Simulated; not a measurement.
TiSi:

```
Ti Si
1.0
     3.79895    0.00000    0.00000
     0.00000    1.80670    2.13948
     0.00000   -1.80670    2.13948
Ti Si
1 1
Cartesian
  0.0000 0.0000 0.1919
  1.8995 0.0000 2.3819
```

The cell comes from a database or a generator and needn't be the stable form of this composition.

Base run:

* Program: an electronic-structure code
* Functional: PBEsol
* Potentials or basis: built-in PAW
* Cutoff: 420 eV (not typed: the program's choice for these potentials)
* k mesh: 7 × 10 × 10
* Occupations: fermi-dirac, width 0.05 eV
* Spin: no spin polarisation
* Hubbard terms: Ti d U = 3 eV

Its results: band gap on the k mesh none (metal or under the smearing width); pressure 0.0 GPa; largest force 0.052 eV/Å.

Question: The run is repeated on the same cell with these changes: hubbard terms from Ti d U = 3 eV to Ti d U = 6 eV. What comes out?

Answer: Band gap on the k mesh none (metal or under the smearing width); pressure 8.1 GPa; largest force 0.087 eV/Å.

Caveats: U without spin polarisation on a metal has little footing; the PAW data sets come from PBE, with cores solved anew for the run's functional, which leaves a small shift of forces and pressure; the U is typed as a test and isn't derived for this compound.

Time and hardware: of two timed runs behind this (PBEsol+U single point; inputs of 2 atoms), the shorter took 4.5 s of wall time and the longer 5.1 s, on 2 threads of Arm Neoverse V1. Launch command: `dft run input.yaml --threads 2 --pin off --max-ram 5632MiB --backend cpu --events-out ev --progress --plain --runs-dir out`. The hosts were shared, and the program was a development build.
